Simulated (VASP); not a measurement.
CuF2, 6 atoms in the cell. Symmetry: P2_1/c, No. 14, monoclinic system. The conventional cell has a = 3.291 Å, b = 4.545 Å, c = 5.334 Å, α = 90.00°, β = 121.11°, γ = 90.00°. Cu (site symmetry -1) is surrounded by 4 F at 1.91 to 1.93 Å. Around F (site symmetry 1) lie 2 Cu at 1.91 to 1.93 Å. 

```yaml
Program: VASP 6.6.1
Task: single point
Functional: PBE
Potentials_or_basis: VASP PAW PBE potentials, release 64 (Cu, F)
Cutoff: 520 eV
k_mesh: 6 × 4 × 4
Occupations: fermi-dirac, width 0.1 eV
Spin: collinear spin, twin_end start
Starting_moments: "[-0.67, 0.67, -0.0, 0.0, -0.0, 0.0] μB"
Dipole_correction: no
Further_INCAR_settings: ALGO = Normal; EDIFF = 1e-07; NBANDS = 38; ISYM = 0
```

Potentials or basis: VASP PAW PBE potentials, release 64 (Cu, F).

The run is started by

```bash
$ cat potpaw_PBE.64/Cu/POTCAR potpaw_PBE.64/F/POTCAR > POTCAR
$ mpirun -np 1 vasp_std > vasp.out
```

Hardware: 1 thread of Intel(R) Xeon(R) 6975P-C (Granite Rapids), on a shared host.

Problem. Estimate the wall time of this run.

Solution. Wall time 2.1 min on 1 thread of Intel(R) Xeon(R) 6975P-C (Granite Rapids), with other jobs on the host, peak memory 0.33 GiB. Counts: scf iterations 18, k points 52.
